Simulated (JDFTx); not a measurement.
A run of JDFTx 1.7.0 (patched build) is set up as follows.

The input ScAl.in:

```
lattice \
    6.3690364977     0.0000000000     0.0000000000 \
    0.0000000000     6.3690364977     0.0000000000 \
    0.0000000000     0.0000000000     6.3690364977
coords-type Lattice
ion Sc     0.5000000000     0.5000000000     0.5000000000 1
ion Al     0.0000000000     0.0000000000     0.0000000000 1

ion-species pseudo/Sc.upf
ion-species pseudo/Al.upf
elec-cutoff 39 312
elec-ex-corr gga-PBE
kpoint-folding 8 8 8
elec-smearing Fermi 0.0018374661
elec-n-bands 13
electronic-SCF nIterations 100 energyDiffThreshold 1e-09
electronic-minimize nIterations 30 energyDiffThreshold 1e-7
converge-empty-states yes
forces-output-coords Cartesian

dump-name run.$VAR
dump End Ecomponents EigStats BandEigs Kpoints Forces Stress
```

Potentials or basis: PseudoDojo-SR-PBE-0.5-standard.

Command:

```bash
$ jdftx -c 1 -i ScAl.in -o ScAl.out
```

Problem. Predict the pressure.

Solution. 0.5 GPa.

Problem. What does it give for the Loewdin charges?

Solution. Sc +0.56; Al -0.49 e.

Problem. Predict the band gap on the k mesh.

Solution. None (metal or under the smearing width).

Time and hardware: the PBE single point behind this (2 atoms in its input) took 62 s on one thread of Arm Neoverse V1. The host was shared, so the time is rough.
